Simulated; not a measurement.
Calculated with an electronic-structure code: CsAu, vacancy hop by nudged elastic band

input.yaml:

```yaml
crystal:
  lattice:
    - [8.51221, 0.0, 0.0]
    - [0.0, 8.51221, 0.0]
    - [0.0, 0.0, 8.51221]
  atoms:
    - { symbol: Au, position: [0.00289032, -0.00158012, -0.00112551] }
    - { symbol: Cs, position: [0.25014335, 0.24966719, 0.2518135] }
    - { symbol: Au, position: [0.00181787, 0.00040109, 0.50067652] }
    - { symbol: Cs, position: [0.25358165, 0.24799972, 0.75405839] }
    - { symbol: Au, position: [0.00041264, 0.502022, -0.00067419] }
    - { symbol: Cs, position: [0.25366147, 0.74942155, 0.25337798] }
    - { symbol: Au, position: [-0.00266786, 0.50091479, 0.49717999] }
    - { symbol: Cs, position: [0.24928654, 0.75121692, 0.75190086] }
    - { symbol: Au, position: [0.50472357, -0.00103492, -0.00173533] }
    - { symbol: Cs, position: [0.74780125, 0.25517072, 0.25291988] }
    - { symbol: Au, position: [0.50425632, -0.0033816, 0.5034258] }
    - { symbol: Au, position: [0.49743302, 0.50144109, 0.00167204] }
    - { symbol: Cs, position: [0.75030864, 0.74779522, 0.25541072] }
    - { symbol: Au, position: [0.5018847, 0.49898513, 0.50066212] }
    - { symbol: Cs, position: [0.74965313, 0.75042496, 0.75147218] }
kpoints:
  mp_grid: { grid: [2, 2, 2] }
magnetization:
  spin_polarized: false
scf:
  occupations: { method: fermi_dirac, width: 0.05 }
hamiltonian:
  pseudopotentials: { kind: paw }
  xc: pbe
basis:
  ecutwfc: 420
neb:
  images: 3
  relax_end_points: true
  climbing: true
  f_tol: 0.05
  max_iterations: 40
  order_check: false
  final_atoms:
    - { symbol: Au, position: [0.00289032, -0.00158012, -0.00112551] }
    - { symbol: Cs, position: [0.25014335, 0.24966719, 0.2518135] }
    - { symbol: Au, position: [0.00181787, 0.00040109, 0.50067652] }
    - { symbol: Cs, position: [0.25358165, 0.24799972, 0.75405839] }
    - { symbol: Au, position: [0.00041264, 0.502022, -0.00067419] }
    - { symbol: Cs, position: [0.25366147, 0.74942155, 0.25337798] }
    - { symbol: Au, position: [-0.00266786, 0.50091479, 0.49717999] }
    - { symbol: Cs, position: [0.24928654, 0.75121692, 0.75190086] }
    - { symbol: Au, position: [0.50472357, -0.00103492, -0.00173533] }
    - { symbol: Cs, position: [0.74780125, 0.25517072, 0.25291988] }
    - { symbol: Au, position: [0.50425632, -0.0033816, 0.5034258] }
    - { symbol: Au, position: [0.49743302, 0.50144109, 0.00167204] }
    - { symbol: Cs, position: [0.75030864, 0.74779522, 0.25541072] }
    - { symbol: Au, position: [0.5018847, 0.49898513, 0.50066212] }
    - { symbol: Cs, position: [0.7471551, 0.25226339, 0.75135405] }
```

Run with:

```bash
dft run input.yaml --threads 4 --pin off --max-ram 8192MiB --backend cpu --events-out ev --progress --plain --runs-dir out
```

Origin of the cell: a database entry, scaled a little.

The cell is 2×2×2 cells of CsAu with one Cs taken out; atom 15 (Cs) hops into the empty site, 4.24 Å away before the end points are relaxed. All atoms were shaken by about 0.02 Å first.

Output (shortened):

```
SCF iter   1: F=—  HF=-144891.879516 eV  Δρ=1.20e-3  dr2=1.05e-2  defer=7
SCF iter   2: F=—  HF=-144891.891296 eV  Δρ=9.09e-4  dr2=8.78e-3  defer=115
SCF iter   3: F=—  HF=-144891.889612 eV  Δρ=3.99e-4  dr2=1.10e-3  defer=115
SCF iter   4: F=—  HF=-144891.889500 eV  Δρ=1.17e-4  dr2=8.36e-5  defer=115
SCF iter   5: F=—  HF=-144891.889212 eV  Δρ=2.28e-5  dr2=8.66e-6  defer=115
SCF iter   6: F=—  HF=-144891.889211 eV  Δρ=7.98e-6  dr2=4.33e-7  defer=115
SCF iter   7: F=-144891.889211 eV  HF=-144891.889211 eV  Δρ=1.93e-6  dr2=4.83e-8
Error: Image 0 of the NEB, an end point, was to be relaxed (`neb.relax_end_points`), and it reached no minimum within its limit of steps. Relax that end point by itself, and run the band from […]
  atom  14  Au    -0.032930    -0.028146     0.099076
  atom  15  Cs     0.003332    -0.012135    -0.003002
  max |Σ_I F_I| component: 2.38e-4 eV/Å
  k-point 0: bands = ["-97.1205", "-97.1099", "-97.0991", "-97.0923", "-97.0886", "-97.0323", "-96.9916", "-96.9148", "-48.6863", "-48.6093", "-48.5865", "-48.5735", "-48.5722", "-48.5631", " […]
  k-point 1: bands = ["-97.1205", "-97.1099", "-97.0991", "-97.0923", "-97.0886", "-97.0323", "-96.9916", "-96.9148", "-48.6863", "-48.6093", "-48.5866", "-48.5734", "-48.5723", "-48.5631", " […]
  k-point 2: bands = ["-97.1205", "-97.1099", "-97.0991", "-97.0923", "-97.0886", "-97.0323", "-96.9916", "-96.9148", "-48.6863", "-48.6089", "-48.5862", "-48.5742", "-48.5725", "-48.5632", " […]
  k-point 7: bands = ["-97.1205", "-97.1099", "-97.0991", "-97.0923", "-97.0886", "-97.0323", "-96.9916", "-96.9148", "-48.6863", "-48.6093", "-48.5866", "-48.5733", "-48.5723", "-48.5631", " […]
Error: Image 0 of the NEB, an end point, was to be relaxed (`neb.relax_end_points`), and it reached no minimum within its limit of steps. Relax that end point by itself, and run the band from […]
```

The run did not converge.

Caveats: no spin-orbit coupling, though heavy elements are present; the k mesh is coarse if the cell is a metal; a small cell with a neutral vacancy and no spin, whose shape can make like sites unlike; the cell is held at a rescaled volume, and strain moves barriers; the hop was drawn among near neighbours and need not be the easiest path; few images and a loose tolerance, and neither the top nor the ends were tested for their order.

Time: 7.8 min on 4 threads of Arm Neoverse V1 (shared host), peak memory 2.1 GiB, from the program's own first density.
